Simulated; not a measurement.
GaAs under changes of volume

One of the cells (22.742 Å³/atom); the others are scaled copies at fixed shape and fractional positions:

```
CELL_PARAMETERS angstrom
3.99359 0.00000 0.00000
-1.99680 3.45855 0.00000
0.00000 0.00000 6.58611
ATOMIC_POSITIONS crystal
As 0.66667 0.33333 0.87402
As 0.33333 0.66667 0.37402
Ga 0.66667 0.33333 0.49998
Ga 0.33333 0.66667 0.99998
```

Measurements of this composition are mostly on another form, of space group No. 216.

```yaml
Program: an electronic-structure code
Functional: LDA
Potentials_or_basis: built-in PAW
Cutoff: "420 eV (not typed: the program's choice for these potentials)"
k_mesh: 8 × 8 × 4
Occupations: fermi-dirac, width 0.05 eV
Spin: spin-orbit coupling, no magnetisation
```

| volume (Å³/atom) | energy over the lowest point (meV/atom) | pressure (GPa) | gap on the mesh (eV) | largest force (eV/Å) |
| --- | --- | --- | --- | --- |
| 21.377 | ? | ? | ? | ? |
| 21.832 | 0.00 | 0.5 | 0.43 | 0.014 |
| 22.287 | 0.88 | -1.0 | 0.28 | 0.007 |
| 22.742 | 5.77 | -2.4 | 0.13 | 0.001 |
| 23.197 | 14.16 | -3.5 | none | 0.003 |
| 23.652 | 25.61 | -4.5 | 0.07 | 0.007 |
| 24.106 | 39.84 | -5.5 | 0.08 | 0.012 |

**Question.** What does the run at 21.377 Å³/atom give?

**Answer.** Energy over the lowest point 3.64 meV/atom; pressure 2.1 GPa; gap on the mesh 0.58 eV; largest force 0.022 eV/Å.

Worked out: A Birch-Murnaghan fit of order 3 (a polynomial in V^(-2/3)) to the other rows has its minimum at 21.96 Å³/atom with B0 = V·E''(V) = 74 GPa and B' = 4.9 at fixed shape and positions, which overstates the stiffness. It gives 3.58 meV/atom at 21.377 Å³/atom, against the run's 3.64, and -dE/dV = 2.1 GPa, against 2.1.

Energies are extrapolated to zero smearing.

Caveats: the PAW data sets come from PBE, with cores solved anew for the run's functional, which leaves a small shift of forces and pressure.

A gap of «none» marks a metal or a gap under the smearing width.

Time and hardware: 7 timed runs behind this (LDA single point with spin-orbit coupling; inputs of 4 atoms) needed 28 to 46 s of wall time each (median 28 s), on 2 threads of Arm Neoverse V1. Launch command: `dft run input.yaml --threads 2 --pin off --max-ram 5120MiB --backend cpu --events-out ev --progress --plain --runs-dir out`. The hosts were shared, so the times are rough. The program was a development build.
